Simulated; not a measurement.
NbRu:

```xyz
2
Lattice="3.1840 0.0000 0.0000 0.0000 3.1840 0.0000 0.0000 0.0000 3.1840" Properties=species:S:1:pos:R:3 pbc="T T T"
Ru    1.5920    1.5920    1.5920
Nb    0.0000    0.0000    0.0000
```

Base run:

| Item | Value |
| --- | --- |
| Program | unnamed code |
| Functional | PBEsol |
| Potentials or basis | built-in PAW |
| Cutoff | 420 eV |
| Density cutoff | 1680 eV |
| k mesh | 8 × 8 × 8 |
| Occupations | fermi-dirac, width 0.05 eV |
| Spin | no spin polarisation |

Its results: band gap on the k mesh none (metal or under the smearing width); pressure -9.6 GPa.

**Question.** The run is repeated on the same cell with these changes: functional from PBEsol to LDA. What comes out?

**Answer.** Band gap on the k mesh none (metal or under the smearing width); pressure -14.2 GPa.

LDA binds more tightly than PBEsol, so the same cell stands under less pressure.

Caveats: the PAW data sets come from PBE, with cores solved anew for the run's functional, which leaves a small shift of forces and pressure.

Not every run made on this cell is shown here.

Wall time of the runs with 2 atoms in the input: PBEsol band structure, 0.55 s on 2 threads of AMD EPYC 9R45 (Zen 5); LDA band structure, 2 s on 2 threads of Arm Neoverse V1. This isn't a like-for-like benchmark. The hosts were shared, so the times are rough. The program was a development build.
